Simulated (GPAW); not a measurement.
# Ge (Fd-3m) in GPAW: further runs, part 4 of 4

GPAW 26.7.0. The steps go on from the part before.

### 5 Single point, PBE

File run.py:

```python
from ase.dft.bandgap import bandgap
from ase.io import read, write
from ase.units import Bohr, GPa
from gpaw import GPAW, PW
from gpaw.elf import elf_from_dft_calculation

atoms = read('Ge.xyz')

calc = GPAW(mode=PW(600),
            xc='PBE',
            kpts={'size': (8, 8, 8), 'gamma': True},
            occupations={'name': 'methfessel-paxton', 'order': 0, 'width': 0.012},
            nbands=11,
            convergence={'density': 1e-05, 'energy': 1e-05},
            maxiter=150,
            txt='gpaw.txt')
atoms.calc = calc
energy = atoms.get_potential_energy()
forces = atoms.get_forces()
stress = atoms.get_stress()
calc.write('gs.gpw')
write('result.traj', atoms)
print(f'Energy: {energy:.6f} eV')
print('Forces (eV/A):')
print(forces.round(4))
print('Stress (GPa):', (stress / GPa).round(3))
print('Fermi level:', round(calc.get_fermi_level(), 4), 'eV')
print(f'Gap: {bandgap(calc)[0]:.4f} eV, direct: {bandgap(calc, direct=True)[0]:.4f} eV')

# fields on the real-space grid
write('density.cube', atoms, data=calc.get_pseudo_density() * Bohr**3)
write('potential.cube', atoms, data=calc.get_electrostatic_potential())
write('elf.cube', atoms, data=elf_from_dft_calculation(calc).data)
```

File Ge.xyz:

```xyz
2
Lattice="0.0000000000 2.8289100000 2.8289100000 2.8289100000 0.0000000000 2.8289100000 2.8289100000 2.8289100000 0.0000000000" Properties=species:S:1:pos:R:3 pbc="T T T"
Ge     4.2433650000      4.2433650000      4.2433650000
Ge     2.8289100000      2.8289100000      2.8289100000
```

Potentials or basis: GPAW PAW data sets (gpaw-data 1.2.1), pw.

Launch:

```console
OMP_NUM_THREADS=1 python run.py
```

gpaw.txt:

```text
__  _  _
 | _ |_)|_||  |
 |__||  | ||/\| - 26.7.0

Input parameters:
  mode=PW(ecut=600.0),
  convergence={'density': 1e-05, 'energy': 1e-05},
  kpts=MonkhorstPack(size=(8, 8, 8), gamma=True),
  maxiter=150,
  nbands=11,
  occupations=Occupations(name='methfessel-paxton', order=0, width=0.012),
  xc=XC(name='PBE')

Diagonalizing LCAO Hamiltonian
Converting LCAO to pw mode

           Ge

       Ge

Atoms  # Å, Bohr magnetons
|   | symbol |        x |        y |        z |    initial magnetic moments |
|---|--------|----------|----------|----------|-----------------------------|
| 0 |     Ge | 4.243365 | 4.243365 | 4.243365 | ( 0.0000,  0.0000,  0.0000) |
| 1 |     Ge | 2.828910 | 2.828910 | 2.828910 | ( 0.0000,  0.0000,  0.0000) |

Unit cell  # Å
| periodic |        x |        y |        z |  lengths |    angles |
|----------|----------|----------|----------|----------|-----------|
|      yes | 0.000000 | 2.828910 | 2.828910 | 4.000683 | 60.000000 |
|      yes | 2.828910 | 0.000000 | 2.828910 | 4.000683 | 60.000000 |
|      yes | 2.828910 | 2.828910 | 0.000000 | 4.000683 | 60.000000 |

Number of symmetries: 24
Symmetry operations  # r_c * U_cc + t_c -> r_c
|    | kind |            matrix            |
|----|------|------------------------------|
|  0 |  E   |  1, 0, 0,  0, 1, 0,  0, 0, 1 |
|  1 |  σ   |  1, 0, 0,  0, 0, 1,  0, 1, 0 |
|  2 |  σ   |  1, 0,-1,  0, 1,-1,  0, 0,-1 |
|  3 |  C3  |  1, 0,-1,  0, 0,-1,  0, 1,-1 |
|  4 |  C3  |  1,-1, 0,  0,-1, 1,  0,-1, 0 |
|  5 |  σ   |  1,-1, 0,  0,-1, 0,  0,-1, 1 |
|  6 |  σ   |  0, 1, 0,  1, 0, 0,  0, 0, 1 |
|  7 |  C3  |  0, 1, 0,  0, 0, 1,  1, 0, 0 |
|  8 |  C2  |  0, 1,-1,  1, 0,-1,  0, 0,-1 |
|  9 |  S4  |  0, 1,-1,  0, 0,-1,  1, 0,-1 |
| 10 |  C3  |  0, 0, 1,  1, 0, 0,  0, 1, 0 |
| 11 |  σ   |  0, 0, 1,  0, 1, 0,  1, 0, 0 |
| 12 |  S4  |  0, 0,-1,  1, 0,-1,  0, 1,-1 |
| 13 |  C3  |  0, 0,-1,  0, 1,-1,  1, 0,-1 |
| 14 |  S4  |  0,-1, 1,  1,-1, 0,  0,-1, 0 |
| 15 |  C2  |  0,-1, 1,  0,-1, 0,  1,-1, 0 |
| 16 |  C3  |  0,-1, 0,  1,-1, 0,  0,-1, 1 |
| 17 |  S4  |  0,-1, 0,  0,-1, 1,  1,-1, 0 |
| 18 |  S4  | -1, 1, 0, -1, 0, 1, -1, 0, 0 |
| 19 |  C3  | -1, 1, 0, -1, 0, 0, -1, 0, 1 |
| 20 |  C3  | -1, 0, 1, -1, 1, 0, -1, 0, 0 |
| 21 |  S4  | -1, 0, 1, -1, 0, 0, -1, 1, 0 |
| 22 |  σ   | -1, 0, 0, -1, 1, 0, -1, 0, 1 |
| 23 |  C2  | -1, 0, 0, -1, 0, 1, -1, 1, 0 |

BZ-sampling:
  Number of BZ points: 512
  Number of IBZ points: 29

  Monkhorst-Pack size: [8, 8, 8]
  Monkhorst-Pack shift: [0.0625, 0.0625, 0.0625]

K-points  # in reciprocal-cell coordinates
|     |                                coordinates |     weight |
|-----|--------------------------------------------|------------|
|   0 | (  0.00000000,   0.00000000,   0.00000000) | 0.00195312 |
|   1 | (  0.12500000,   0.12500000,   0.00000000) | 0.01171875 |
|   2 | (  0.12500000,   0.12500000,   0.12500000) | 0.01562500 |
|   3 | (  0.25000000,   0.12500000,   0.12500000) | 0.02343750 |
|   4 | (  0.25000000,   0.25000000,   0.00000000) | 0.01171875 |
|   5 | (  0.25000000,   0.25000000,   0.12500000) | 0.04687500 |
|   6 | (  0.25000000,   0.25000000,   0.25000000) | 0.01562500 |
|   7 | (  0.37500000,   0.25000000,  -0.37500000) | 0.04687500 |
|   8 | (  0.37500000,   0.25000000,   0.12500000) | 0.04687500 |
|   9 | (  0.37500000,   0.25000000,   0.25000000) | 0.04687500 |
| ... |                                            |            |
|  28 | (  0.50000000,   0.50000000,   0.50000000) | 0.00781250 |

Plane wave coefficients: 1540
Cutoff: 600.0 eV

Spin-components: 1 (collinear spins)
Bands:           11
Projectors:      10
Spin-degeneracy: 2
Datatype:        complex128

Parallelization:
  kpt:    1
  domain: 1
  band:   1

Density:
  Valence electrons: 8.0
  Components: 1
  Grid points: [24 24 24]
  Charge: 0.0  # |e|

Potential:
  Grid points: [24 24 24]

species:
  Ge:
    name:    Germanium
    Z:       32.0
    valence: 4
    core:    28
    charge:  0.0  # [|e|]
    compensation charges:
      type: gauss
      rc: 0.32  # [Å]
      lmax: 2
    cutoffs:
      filter: 1.77  # [Å]
      core: 3.42  # [Å]
    projectors
    | kind |    occ | energy [eV] | rcut [Å] |
    |------|--------|-------------|----------|
    |   4s |  2.000 |     -11.726 |    1.005 |
    |   4p |  2.000 |      -3.896 |    1.005 |
    |    s |        |      15.485 |    1.005 |
    |    p |        |      23.315 |    1.005 |
    |    d |        |       0.000 |    1.005 |

    Using partial waves for Ge as LCAO basis

Reference energy: -114195.275705  # eV

eigensolver:
  PPCG
  Converge bands: occupied
  niter=2

density mixing:
  MSR1-Mixer
  Pratt-step length: 0.05
  Maximum mixing coefficient: 0.75
  Old densities: 10
  SVD Regularization: 0.005
  Good broyden scale: 1.0
  Trust region scale: 1.0
  Backstep threshold: 4.0
  History deletion threshold: 6.0
  Fourier metric: weight=20.0, sigma=0.015

occupation numbers:
  Methfessel-Paxton:
    width: 0.0120  # eV
    order: 0

poisson solver:
  ecut: 4800.0  # eV

xc functional:
  name: PBE with 2 nearest neighbor stencil

convergence criteria:
- Maximum integral of absolute [dens]ity change: 1e-05 electrons / valence electron
- Maximum [total energy] change in last 3 cyles: 1e-05 eV / valence electron
- Maximum integral of absolute [eigenst]ate change: 4e-08 eV^2 / valence electron
maximum number of iterations: 150

SCF iterations
|iter     | |      energy | eigst |  dens |
|---------|-|-------------|-------|-------|
|iter:   1| |   -9.029616 | -0.45 |       |
|iter:   2| |   -9.026818 | -2.72 | -0.91 |
|iter:   3| |   -8.995515 | -2.68 | -0.93 |
|iter:   4| |   -8.995548 | -3.59 | -1.53 |
|iter:   5| |   -8.995637 | -5.23 | -2.48 |
|iter:   6| |   -8.995643 | -6.77 | -3.16 |
|iter:   7| |   -8.995644c| -7.89c| -3.75 |
|iter:   8| |   -8.995644c| -8.44c| -5.09c|

Converged in 8 steps
Energy contributions relative to reference atoms: (reference = -114195.275705)

Energy contributions:
  Kinetic:          26.103552
  Coulomb:         -23.288488
  Zero:              0.005563
  External:          0.000000
  Xc:              -11.816271
  Entropy:          -0.000000
  Spinorbit:         0.000000
  ----------------------------
  Free energy:      -8.995644
  Extrapolated:     -8.995644

dipole moment: (3.691731, 3.691731, 3.691731)  # |e|*Ang

Fermi level: 6.025
Eigenvalues  # (at kpt = [0.000, 0.000, 0.000])
| band index |      eig [eV] | occ [0-2] |
|------------|---------------|-----------|
|          0 |        -6.778 |     2.000 |
|          1 |         5.979 |     2.000 |
|          2 |         5.979 |     2.000 |
|          3 |         5.979 |     2.000 |
|          4 |         6.069 |     0.000 |
|          5 |         8.538 |     0.000 |
|          6 |         8.538 |     0.000 |
|          7 |         8.538 |     0.000 |
|          8 |        12.428 |     0.000 |
|          9 |        15.366 |     0.000 |
|         10 |        15.369 |     0.000 |

Gap: 0.090 eV
Transition (v -> c):
  (s=0, k=0, n=3, [0.00, 0.00, 0.00]) -> (s=0, k=0, n=4, [0.00, 0.00, 0.00])
No difference between direct/indirect transitions

Forces  # eV/Ang
|        x |        y |        z |
|----------|----------|----------|
|  0.00000 | -0.00000 |  0.00000 |  # Ge   0
| -0.00000 | -0.00000 | -0.00000 |  # Ge   1

Stress tensor  # eV/Ang^3
|         x |         y |         z |
|-----------|-----------|-----------|
| -0.023958 | -0.000000 |  0.000000 |
| -0.000000 | -0.023958 | -0.000000 |
|  0.000000 | -0.000000 | -0.023958 |

# Writing to gs.gpw (mode='')
```

Run time: 10 s. Hardware: 1 thread of Arm Neoverse V1, shared host; peak memory 0.15 GiB.

What came out:

```
Free energy            : -8.9956 eV
Pressure               : 3.8 GPa
Band gap on the k mesh : 0.09 eV, direct
```

Levels at points of the mesh, in eV from the valence-band top:
| k point | band 1 | band 2 | band 3 | band 4 | band 5 | band 6 | band 7 |
| --- | --- | --- | --- | --- | --- | --- | --- |
| (0.00, 0.00, 0.00) | -12.76 | 0.00 | 0.00 | 0.00 | 0.09 | 2.56 | 2.56 |
| (0.50, 0.50, 0.00) | -8.88 | -8.88 | -3.07 | -3.07 | 0.74 | 0.74 | 9.54 |
| (0.50, 0.50, 0.50) | -10.68 | -7.59 | -1.40 | -1.40 | 0.20 | 3.75 | 3.75 |

### 6 Single point, PBE

Edit run.py of step 5 so:

```diff
@@ -11,3 +11,3 @@
             kpts={'size': (8, 8, 8), 'gamma': True},
-            occupations={'name': 'methfessel-paxton', 'order': 0, 'width': 0.012},
+            occupations={'name': 'methfessel-paxton', 'order': 0, 'width': 0.013000000000000001},
             nbands=11,
```

Ge.xyz is that of step 5.

Potentials or basis: GPAW PAW data sets (gpaw-data 1.2.1), pw.

Launch:

```console
OMP_NUM_THREADS=1 python run.py
```

It took 10 s on 1 thread of Arm Neoverse V1, shared host; peak memory 0.15 GiB.

Results (log left out):

```yaml
Free_energy: -8.9956 eV
Pressure: 3.8 GPa
Band_gap_on_the_k_mesh: 0.09 eV, direct
```

Levels at points of the mesh, in eV from the valence-band top:
```
           k point  band 1  band 2  band 3  band 4  band 5  band 6  band 7
(0.00, 0.00, 0.00)  -12.76    0.00    0.00    0.00    0.09    2.56    2.56
(0.50, 0.50, 0.00)   -8.88   -8.88   -3.07   -3.07    0.74    0.74    9.54
(0.50, 0.50, 0.50)  -10.68   -7.59   -1.40   -1.40    0.20    3.75    3.75
```

### 7 Summary

| task | level | potentials or basis | cell | smearing | optimizer | fmax | max steps | convergence | eigensolver | gap on the mesh (eV) | pressure (GPa) | relaxed volume (Å³/atom) |
| --- | --- | --- | --- | --- | --- | --- | --- | --- | --- | --- | --- | --- |
| relaxation of cell and atoms | RPBE | the program's PAW data sets (release 1.2.1) made for this functional, pw | relaxed | fermi-dirac 0.05 eV | FIRE | 0.02 eV/Å | 60 | density=1e-05 forces=0.0001 | - | none | 0.0 | 24.66 |
| relaxation of cell and atoms | revPBE | the program's PAW data sets (release 1.2.1) made for this functional, pw | relaxed | fermi-dirac 0.05 eV | FIRE | 0.02 eV/Å | 60 | density=1e-05 forces=0.0001 | - | none | -0.1 | 24.51 |
| relaxation of cell and atoms | BLYP | PAW data sets generated in the run's folder for this functional, pw | relaxed | fermi-dirac 0.05 eV | LBFGS | 0.02 eV/Å | 100 | density=1e-05 forces=0.0001 | davidson | none | 0.1 | 25.46 |
| single point | PBE | GPAW PAW data sets (gpaw-data 1.2.1), pw | as given | gaussian 0.012 eV | - | - | - | - | - | 0.09 | 3.8 | - |
| single point | PBE | GPAW PAW data sets (gpaw-data 1.2.1), pw | as given | gaussian 0.013 eV | - | - | - | - | - | 0.09 | 3.8 | - |

Alike in all rows: no spin polarisation; k mesh 8 × 8 × 8; cutoff (eV) 600.

Caveats: the real-space grid changes only in steps as the cell moves (some runs); this crystal is a semiconductor, whose small gap the functional closes, so the metal is an error of the method (some runs); the volume moved by +12 % from the deposited cell, more than functionals usually miss (some runs).

Absolute energies hang on the potentials; compare differences alone.

### 8 Comparison with measurements

Step 2. The cell as given is a measured one (22.64 Å³/atom); RPBE puts the equilibrium volume +8.9 % from it, thermal expansion not counted.

Step 3. The cell as given is a measured one (22.64 Å³/atom); revPBE puts the equilibrium volume +8.3 % from it, thermal expansion not counted.

Step 4. The cell as given is a measured one (22.64 Å³/atom); BLYP puts the equilibrium volume +12.4 % from it, thermal expansion not counted.

Step 5. Measured gap of Ge: 0.744 eV (indirect; 0 K; “Temperature-dependent photoluminescence in Ge: experiment and theory”, 2020, arxiv:2003.00143). This calculation gives 0.09 eV (-0.65 eV). 3 values of this kind are on record (0.666 to 0.807 eV); this one was drawn at random among those near their median. Spin-orbit coupling on Ge is left out. The value is that of PBE on a finite k mesh, which can miss the band edges, without temperature or zero-point motion. Semilocal functionals fall short of measured gaps as a rule.

Step 6. A measured gap of Ge is 0.807 eV (direct; 300 K; “Electronic and optical properties of SixGe1-x-ySny alloys lattice-matched to Ge”, 2021, arxiv:2109.02782); the calculated 0.09 eV misses it by -0.72 eV. 3 values of this kind are on record (0.666 to 0.807 eV); this one was drawn at random among those near their median. Spin-orbit coupling on Ge is left out. The value is that of PBE on a finite k mesh, which can miss the band edges, without temperature or zero-point motion. Semilocal functionals fall short of measured gaps as a rule.
